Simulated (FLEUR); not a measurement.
# NdN (Fm-3m) in FLEUR: single point with PBE

Aim: the single point of NdN with PBE.

All numbers are computed with FLEUR MaX-R8.1 (later development tree); they aren't measurements. Logs are shortened: lines on timing, memory, paths and dates and some standing lists are left out, and cuts for length are marked.

### Step 1. Starting point

Symmetry: Fm-3m, No. 225, cubic system. Conventional cell: a = 5.132 Å, b = 5.132 Å, c = 5.132 Å, α = 90.00°, β = 90.00°, γ = 90.00°. Around Nd (site symmetry m-3m) lie 6 N at 2.57 Å. N (site symmetry m-3m) has 6 Nd at 2.57 Å as nearest neighbours.

### Step 2. Single point, PBE, collinear spin, ferromagnetic start

inp.xml reads:

```xml
<?xml version="1.0" encoding="UTF-8" standalone="no"?>
<fleurInput fleurInputVersion="0.39">
   <comment>
      NdN                                                                                                 
   </comment>
   <calculationSetup>
      <cutoffs Kmax="4.19" Gmax="13.0" GmaxXC="13.0" numbands="0"/>
      <scfLoop itmax="60" minDistance="0.00001" maxIterBroyd="15" imix="Anderson" alpha="0.05" precondParam="0.0" spinf="2.0" sdNocoIR="T"/>
      <coreElectrons ctail="T" frcor="F" kcrel="0" coretail_lmax="0"/>
      <xcFunctional name="pbe" relativisticCorrections="F"/>
      <magnetism jspins="2"/>
      <soc l_soc="F" theta="0.0" phi="0.0" spav="F"/>
      <expertModes spex="0" secvar="F"/>
      <geometryOptimization l_f="T" forcealpha="1.0" forcemix="BFGS" epsdisp="0.0005" epsforce="0.0002"/>
      <ldaU l_linMix="F" mixParam="0.05" spinf="1.0"/>
   </calculationSetup>
   <cell>
      <bzIntegration valenceElectrons="19.0" mode="hist" fermiSmearingEnergy="0.00183747">
         <kPointListSelection listName="default-1"/>
         <!-- k-points included here -->
         <xi:include xmlns:xi="http://www.w3.org/2001/XInclude" href="kpts.xml"> </xi:include>
      </bzIntegration>
      <!-- symmetry operations included here -->
      <xi:include xmlns:xi="http://www.w3.org/2001/XInclude" href="sym.xml"> </xi:include>
      <bulkLattice scale="1.0">
         <bravaisMatrix>
            <row-1>    0.0000000000000000     4.8490372357235998     4.8490372357235998</row-1>
            <row-2>    4.8490372357235998     0.0000000000000000     4.8490372357235998</row-2>
            <row-3>    4.8490372357235998     4.8490372357235998     0.0000000000000000</row-3>
         </bravaisMatrix>
      </bulkLattice>
   </cell>
   <atomSpecies>
      <species name="Neodymium 4.501" element="Nd" atomicNumber="60">
         <mtSphere radius="2.64" gridPoints="879" logIncrement="0.015"/>
         <atomicCutoffs lmax="10" lnonsphr="10"/>
         <electronConfig flipSpins="F">
            <coreConfig>(1s1/2) (2s1/2) (2p1/2) (2p3/2) (3s1/2) (3p1/2) (3p3/2) (4s1/2) (3d3/2) (3d5/2) (4p1/2) (4p3/2) (4d3/2) (4d5/2)</coreConfig>
            <valenceConfig>(5s1/2) (5p1/2) (5p3/2) (6s1/2) (4f5/2) (4f7/2)</valenceConfig>
            <stateOccupation state="(4f5/2)" spinUp="1.7142857142857" spinDown="0.0"/>
            <stateOccupation state="(4f7/2)" spinUp="2.2857142857143" spinDown="0.0"/>
         </electronConfig>
         <energyParameters s="6" p="5" d="5" f="4"/>
         <lo type="SCLO" l="0" n="5" eDeriv="0"/>
         <lo type="HELO" l="1" n="6" eDeriv="0"/>
         <lo type="HELO" l="1" n="6" eDeriv="1"/>
         <lo type="SCLO" l="2" n="5" eDeriv="2"/>
         <lo type="SCLO" l="3" n="4" eDeriv="2"/>
      </species>
      <species name="Nitrogen (N)" element="N" atomicNumber="7">
         <mtSphere radius="1.72" gridPoints="585" logIncrement="0.018"/>
         <atomicCutoffs lmax="8" lnonsphr="8"/>
         <electronConfig flipSpins="F">
            <coreConfig>(1s1/2)</coreConfig>
            <valenceConfig>(2s1/2) (2p1/2) (2p3/2)</valenceConfig>
            <stateOccupation state="(2p1/2)" spinUp="0.500000" spinDown="0.500000"/>
            <stateOccupation state="(2p3/2)" spinUp="1.000000" spinDown="1.000000"/>
         </electronConfig>
         <energyParameters s="2" p="2" d="3" f="4"/>
         <lo type="SCLO" l="0" n="2" eDeriv="2"/>
         <lo type="SCLO" l="1" n="2" eDeriv="2"/>
         <lo type="SCLO" l="2" n="3" eDeriv="2"/>
      </species>
   </atomSpecies>
   <atomGroups>
      <atomGroup species="Neodymium 4.501">
         <relPos label="                   1">1.000/2.000 1.000/2.000 1.000/2.000</relPos>
         <force calculate="T" relaxXYZ="TTT"/>
      </atomGroup>
      <atomGroup species="Nitrogen (N)">
         <relPos label="                   2">.0000000000 .0000000000 .0000000000</relPos>
         <force calculate="T" relaxXYZ="TTT"/>
      </atomGroup>
   </atomGroups>
   <output dos="F" band="F" slice="F">
      <checks vchk="F" cdinf="F"/>
      <bandDOS minEnergy="-.5*Htr" maxEnergy="0.5*Htr" sigma="0.015" storeEVData="T"/>
      <vacuumDOS vacdos="F" integ="F" star="F" nstars="0" locx1="0.0" locy1="0.0" locx2="0.0" locy2="0.0" nstm="0" tworkf="0.0"/>
      <unfoldingBand unfoldBand="F" supercellX="1" supercellY="1" supercellZ="1"/>
      <plotting iplot="0" polar="F">
         <plot TwoD="T" vec1="  1.0  0.0  0.0" vec2="  0.0  1.0  0.0" vec3="  0.0  0.0  1.0" zero="  0.0  0.0  0.0" file="plot"/>
      </plotting>
      <chargeDensitySlicing numkpt="0" minEigenval="0.0" maxEigenval="0.0" nnne="0" pallst="F"/>
      <specialOutput eonly="F"/>
      <moessbauerParams electricFieldGradient="T" isomerShift="T" coreHyperfine="T" valenceHyperfine="T"/>
      <magneticCircularDichroism mcd="F" energyLo="-10.0" energyUp="0.0"/>
   </output>
  <!-- We include the file relax.xml here to enable relaxations (see documentation) -->
  <xi:include xmlns:xi="http://www.w3.org/2001/XInclude" href="relax.xml"> <xi:fallback/> </xi:include>
</fleurInput>
```

crystal.txt reads:

```
NdN
&input cartesian=F /
0.0000000000  2.5660000000  2.5660000000
2.5660000000  0.0000000000  2.5660000000
2.5660000000  2.5660000000  0.0000000000
1.8897261246
1.0 1.0 1.0

2
60 0.5000000000  0.5000000000  0.5000000000 : 4.501
7 0.0000000000  0.0000000000  0.0000000000

&kpt div1=9 div2=9 div3=9 gamma=T /
```

Potentials or basis: all-electron, FLAPW.

Command:

```sh
$ inpgen -f crystal.txt -profile fastHighL
$ # inp.xml edited to the form shown
$ fleur_MPI
```

What it wrote:

```text
Welcome to FLEUR        (www.flapw.de)
      MaX-Release 8.1          (www.max-centre.eu)

 ========== k-point set info ==========
 Selected k-point list: default-1
 k-point list type: mesh
 9 x 9 x 9
 Number of k points: 35

 ------------Calculation Setup---------------------------
 Number of MPI-tasks      :            1
 Number of PE/node        :            1
 Number of OMP-threads    :            1
 Most efficient MPI parallelization for:
           1           5           7          35
 Additional eigenvalue parallelization possible
 Number of basis functions:          365
 Approximate size of matrices (H+S) per k-point:         0.002 GB
 --------------------------------------------------------
 Iteration:     1   Distance:      79.40681996 me/bohr^3
 Iteration:     2   Distance:      44.34263285 me/bohr^3
 Iteration:     3   Distance:      12.91219703 me/bohr^3
 Iteration:     4   Distance:      11.77630545 me/bohr^3
 Iteration:     5   Distance:      11.05109409 me/bohr^3
 Iteration:     6   Distance:       9.21291860 me/bohr^3
 Iteration:     7   Distance:       8.28417811 me/bohr^3
 Iteration:     8   Distance:       7.77613887 me/bohr^3
 Iteration:     9   Distance:       7.72183587 me/bohr^3
 Iteration:    10   Distance:       8.66779068 me/bohr^3
[... 16 lines left out ...]
 Iteration:    27   Distance:       0.00230102 me/bohr^3
 Iteration:    28   Distance:       0.00028501 me/bohr^3
 Iteration:    29   Distance:       0.00025077 me/bohr^3
 Iteration:    30   Distance:       0.00026430 me/bohr^3
 Iteration:    31   Distance:       0.00009513 me/bohr^3
 Iteration:    32   Distance:       0.00007665 me/bohr^3
 Iteration:    33   Distance:       0.00005985 me/bohr^3
 Iteration:    34   Distance:       0.00005909 me/bohr^3
 Iteration:    35   Distance:       0.00002830 me/bohr^3
 Iteration:    36   Distance:       0.00000356 me/bohr^3

 ********************************************************************
 Run finished successfully
 Stop message:
   Structural relaxation: Done
 ********************************************************************
```

Wall time 5.1 min (1 thread of Intel Xeon Platinum 8488C (Sapphire Rapids), shared host); peak memory 0.08 GiB.

Results:

| Item | Value |
| --- | --- |
| Free energy | -263540.0146 eV |
| Band gap on the k mesh | none (metal or under the smearing width) |
| Net moment | 3.00 μB per cell |
| Site moments | Nd +3.04; N -0.22 μB |
| Valence electrons inside the program's atomic spheres | Nd 11.58; N 4.17 (radii Nd 2.64, N 1.72 bohr) |

Core levels (eV from the Fermi level):
| atom | levels |
| --- | --- |
| 1 Nd | 1s1/2 -43361.3, 2s1/2 -7009.0, 2p1/2 -6630.3, 2p3/2 -6110.2, 3s1/2 -1520.6, 3p1/2 -1359.0, 3p3/2 -1255.2, 4s1/2 -302.4, 3d3/2 -973.9, 3d5/2 -951.4, 4p1/2 -241.3, 4p3/2 -218.7, 4d3/2 -118.4, 4d5/2 -114.4 |
| 2 N | 1s1/2 -375.5 |

Caveat: the magnetic or orbital state may not be the lowest; spin-orbit coupling is left out, which moves the levels of the heavy elements; without U or exact exchange the f levels are misplaced, which can close gaps and shift moments and volumes.
